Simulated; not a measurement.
**Te2Pt: a single-point run**

Aim: a sound single-point run of Te2Pt. The structure is shown as the input types it.

The COD entry's cell or inner coordinates are ideal or old and differ from later refinements, so a difference from it is no clean test against experiment.

Computed with an electronic-structure code (DFT, PBE, all-electron LAPW, scalar-relativistic, unless a step's input says otherwise).

## 1. The system as given

It takes space group P-3m1 (No. 164, trigonal). Conventional cell: a = 4.018 Å, b = 4.018 Å, c = 5.212 Å, α = 90.00°, β = 90.00°, γ = 120.00°. Te (site symmetry 3m) is surrounded by 3 Pt at 2.66 Å. Around Pt (site symmetry -3m) lie 6 Te at 2.66 Å.

Structure file:

```cif
data_structure
_symmetry_space_group_name_H-M 'P-3m1'
_symmetry_Int_Tables_number 164
_cell_length_a 4.0180
_cell_length_b 4.0180
_cell_length_c 5.2120
_cell_angle_alpha 90.000
_cell_angle_beta 90.000
_cell_angle_gamma 120.000
_cell_volume 72.87
loop_
_atom_site_label
_atom_site_type_symbol
_atom_site_symmetry_multiplicity
_atom_site_Wyckoff_symbol
_atom_site_fract_x
_atom_site_fract_y
_atom_site_fract_z
_atom_site_occupancy
Te1 Te 2 d 0.33333 0.66667 0.25000 1
Pt1 Pt 1 a 0.00000 0.00000 0.00000 1
```

## 2. Input and run

File input.yaml:

```yaml
crystal:
  lattice:
    - [4.0179999686, 0.0, 0.0]
    - [-2.0089999843, 3.4796900453, 0.0]
    - [0.0, 0.0, 5.212]
  atoms:
    - { symbol: Te, position: [0.3333333333, 0.6666666667, 0.25] }
    - { symbol: Te, position: [0.6666666667, 0.3333333333, 0.75] }
    - { symbol: Pt, position: [0.0, 0.0, 0.0] }
kpoints:
  mp_grid: { grid: [10, 10, 7] }
  band_path:
    path:
      - [0.0, 0.0, 0.0]
      - [0.5, 0.0, 0.0]
      - [0.3333333333, 0.3333333333, 0.0]
      - [0.0, 0.0, 0.0]
      - [0.0, 0.0, 0.5]
      - [0.5, 0.0, 0.5]
      - [0.3333333333, 0.3333333333, 0.5]
      - [0.0, 0.0, 0.5]
      - [0.5, 0.0, 0.5]
    npoints: 14
scf:
  occupations: { method: gaussian, width: 5.0 }
  max_iter: 50
hamiltonian:
  xc: pbe
  pseudopotentials: { kind: all_electron, lapw: { basis_error: 0.001 } }
output:
  forces: true
  stress: true
  eigenvalues: true
  populations: true
```

Launch:

```
$ dft run input.yaml --threads 1 --pin off --max-ram 4096MiB --backend cpu --events-out ev --progress --plain --runs-dir out
```

**Question.** How will this run end, and is anything wrong with its input?

This run ends as converged. It gives a pressure of 31 GPa and a largest force of 2.8 eV/Å, which is large; a structure far from rest gives such values too, whatever the setting.

The suspect setting: scf.occupations.method is gaussian; scf.occupations.width is 5.0. The width is far wider than usual, so occupations near the Fermi level are blurred and the entropy term grows.

To check: set scf.occupations.method to fermi_dirac and scf.occupations.width to 0.08.

Run times: of two timed runs behind this (inputs of 3 atoms), the shorter needed 96 s of wall time and the longer 2.7 min, on one thread of Arm Neoverse V2. The hosts were shared, and the program was a development build.
